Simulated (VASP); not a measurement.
# GaSb: convergence, relaxation of the cell

GaSb, P1 (no. 1), 2 atoms in the cell. PBE, relaxation of the cell; PAW potentials Sb, Ga_d (PBE set). VASP 6.6.1.

Wanted: cell lengths a, b, c within 0.2 %; volume within 0.4 %.

Cell lengths a, b, c: deviations are given in % of the longest one.

The series start from Relaxations run in a row: 2; Cutoff ENCUT (eV): 400; Force threshold EDIFFG (eV/Å): -0.01; Relaxation method: conjugate gradient, POTIM 0.5; Precision mode: Accurate. Each series keeps the choices made before it, and each single choice may use up half of a tolerance. Times cover all steps of a run.

## Relaxations run in a row

| Relaxations run in a row | Cell lengths a, b, c, largest deviation against the largest value | Volume (Å³/atom) |
|---|---|---|
| 1 | 0 % | 29.99 |
| 2 | 0 % | 29.99 |
| 3 (reference) | 0 % | 29.99 |

Chosen: 1, the loosest value from which every tighter one stays within half of the tolerance.

## Cutoff ENCUT (eV)

| Cutoff ENCUT (eV) | Cell lengths a, b, c, largest deviation against the largest value | Volume (Å³/atom) | Time (s) |
|---|---|---|---|
| 250 | 1.1 % | 29.18 | 48 |
| 300 | 0.037 % | 30.06 | 68 |
| 350 | 0.11 % | 30 | 76 |
| 400 | 0.11 % | 29.99 | 108 |
| 450 | 0.049 % | 30.05 | 93 |
| 500 | 0.0052 % | 30.09 | 99 |
| 550 (reference) | 0 % | 30.09 | 147 |

Chosen: 450.

## Force threshold EDIFFG (eV/Å)

| Force threshold EDIFFG (eV/Å) | Cell lengths a, b, c, largest deviation against the largest value | Volume (Å³/atom) | Time (s) |
|---|---|---|---|
| -0.05 | 0.5 % | 30 | 58 |
| -0.02 | 0.13 % | 30.09 | 69 |
| -0.01 | 0.075 % | 30.05 | 93 |
| -0.005 | 0.034 % | 30.07 | 98 |
| -0.002 (reference) | 0 % | 30.07 | 128 |

Chosen: -0.01.

## Relaxation method

| Relaxation method | Cell lengths a, b, c, largest deviation against the largest value | Volume (Å³/atom) | Time (s) |
|---|---|---|---|
| conjugate gradient, POTIM 0.5 | 0 % | 30.05 | 93 |
| conjugate gradient, POTIM 0.2 | 0.046 % | 30.07 | 99 |
| conjugate gradient, POTIM 1.0 | 0.056 % | 30.07 | 102 |
| quasi-Newton, POTIM 0.5 | 0.072 % | 30.07 | 64 |
| quasi-Newton, POTIM 0.5, at least 5 electronic steps | 0.072 % | 30.07 | 63 |
| velocity quench, POTIM 0.1 | 0.13 % | 30.07 | 116 |

Chosen: quasi-Newton, POTIM 0.5, at least 5 electronic steps, the fastest of those that stay within half of the tolerance.

## Precision mode

| Precision mode | Cell lengths a, b, c, largest deviation against the largest value | Volume (Å³/atom) | Time (s) |
|---|---|---|---|
| Accurate | 0 % | 30.07 | 63 |
| Normal | 0.0066 % | 30.07 | 37 |
| High | 0.0048 % | 30.06 | 59 |

Chosen: Normal.

## All choices together

| Input | Cell lengths a, b, c, largest deviation against the largest value | Volume (Å³/atom) | Time (s) |
|---|---|---|---|
| EDIFF and PREC left to the program (naive) | 0.071 % | 30.04 | 138 |
| chosen settings | 0.021 % | 30.07 | 37 |
| reference settings throughout | 0 % | 30.1 | 255 |

The tolerance is met.

Values of the reference run: Cell lengths a, b, c: 4.399, 4.399, 4.399 Å.

## The input

INCAR.step1:
```
SYSTEM = GaSb
PREC = Normal
ENCUT = 450
EDIFF = 1E-7
ISMEAR = 0
SIGMA = 0.05
LREAL = .FALSE.
LASPH = .TRUE.
NELM = 100
ALGO = Normal
LWAVE = .FALSE.
LCHARG = .FALSE.
IBRION = 1
NSW = 60
ISIF = 3
EDIFFG = -0.01
POTIM = 0.5
KPAR = 4
NELMIN = 5
```

INCAR.step2, as INCAR.step1 but for:
```
- IBRION = 1
- NSW = 60
- ISIF = 3
- EDIFFG = -0.01
- POTIM = 0.5
- NELMIN = 5
+ NSW = 0
+ ISIF = 2
```

KPOINTS:
```
k-points
0
Gamma
  6 6 6
```

POSCAR.step1:
```
GaSb
1.0
   -0.0128760000      3.1721100000      3.1518690000
    3.1280650000      0.0102170000      3.1287760000
    3.1229190000      3.1438700000      0.0153640000
Sb Ga
1 1
Direct
    0.7447670000      0.7545770000      0.7547590000
    0.0052330000     -0.0045770000     -0.0047590000
```

POSCAR.step2:
```
GaSb
1.0
    0.0004855006      3.1100379706      3.1103544744
    3.1116320894      0.0013636632      3.1092863347
    3.1112790472      3.1087306859      0.0017985215
Sb Ga
1 1
Direct
    0.7498485103      0.7501277111      0.7501999182
    0.0001514897      0.9998722889      0.9998000818
```

Commands (each step's output is kept before the next begins):
```
cat potpaw_PBE.64/Sb/POTCAR potpaw_PBE.64/Ga_d/POTCAR > POTCAR
cp INCAR.step1 INCAR
cp POSCAR.step1 POSCAR
mpirun -np 4 vasp_std > vasp.out
cp CONTCAR POSCAR
cp INCAR.step2 INCAR
cp POSCAR.step2 POSCAR
mpirun -np 4 vasp_std > vasp.out
```

The naive input happens to agree within the tolerance here, in 138 s.

Limits: the start was distorted on purpose (volume up by 6 %, random strain, atoms moved at random), so the space group given is the start's and not the crystal's.

The chosen input took VASP 6.6.1 37 s on 4 cores (Intel Xeon Platinum 8259CL @ 2.50GHz (Skylake/Cascade Lake)), a shared host.

## An input that fails: cell relaxed at a low cutoff (with PREC = Low)

It runs to its end, but against the unchanged starting input it is off by 1.5 % in the cell lengths a, b, c, 4.2 % in the volume.

Changes against the starting input:
```
(all steps)
- PREC = Accurate
- ENCUT = 400
+ PREC = Low
+ ENCUT = 250
(POSCAR.step3)
-    0.0008281884      3.1055405194      3.1061551347
-    3.1091138429     -0.0006444294      3.1074217037
-    3.1082742111      3.1060978843      0.0002841379
+    0.0007838957      3.0684710480      3.0654822672
+    3.0634020225      0.0039309687      3.0621412404
+    3.0625517215      3.0643830988      0.0048617716
-    0.7499723965      0.7500725573      0.7500719691
-    0.0000276035      0.9999274427      0.9999280309
+    0.7496344593      0.7502205856      0.7503692778
+    0.0003655407      0.9997794144      0.9996307222
```
